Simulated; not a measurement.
# MgSe under changes of volume

One of the cells (20.246 Å³/atom); the others are scaled copies at fixed shape and fractional positions:

```
Se Mg
1.0
     0.00000    2.72550    2.72550
     2.72550    0.00000    2.72550
     2.72550    2.72550    0.00000
Se Mg
1 1
Direct
  0.50000 0.50000 0.50000
  0.00000 0.00000 0.00000
```

- Program: an electronic-structure code
- Functional: r2SCAN
- Potentials or basis: all-electron LAPW, scalar-relativistic
- Cutoff: 192 eV (chosen from the basis error)
- Basis error allowed: 0.001 eV/atom
- k mesh: 8 × 8 × 8
- Occupations: fermi-dirac, width 0.05 eV
- Spin: no spin polarisation

```tsv
volume (Å³/atom)	energy over the lowest point (meV/atom)	pressure (GPa)	gap on the mesh (eV)
19.031	23.56	5.6	2.60
19.436	11.62	3.8	2.57
19.841	3.99	2.2	2.53
20.246	0.24	0.8	2.50
20.651	0.00	-0.6	2.46
21.056	?	?	?
21.461	8.76	-2.8	2.40
```

**Question.** What does the run at 21.056 Å³/atom give?

**Answer.** Energy over the lowest point 2.94 meV/atom; pressure -1.7 GPa; gap on the mesh 2.43 eV.

Worked out: A Birch-Murnaghan fit of order 3 (a polynomial in V^(-2/3)) to the other rows has its minimum at 20.48 Å³/atom with B0 = V·E''(V) = 66 GPa and B' = 4.1. It gives 2.94 meV/atom at 21.056 Å³/atom, against the run's 2.94, and -dE/dV = -1.8 GPa, against -1.7. A straight line through the other rows of the gap, of slope -1.69 eV per unit of ln V, gives 2.43 eV, against the run's 2.43.

Energies are extrapolated to zero smearing.

A mesh can miss the band edges. Spin-orbit coupling on Se is left out.

Cost: 7 timed runs behind this (r2SCAN single point; inputs of 2 atoms) took 2 to 2.3 s of wall time each (median 2 s), on one thread of AMD EPYC 9R45 (Zen 5). Launch command: `dft run input.yaml --threads 1 --pin off --max-ram 3072MiB --backend cpu --events-out ev --progress --plain --runs-dir out`. The hosts were shared, and the program was a development build.
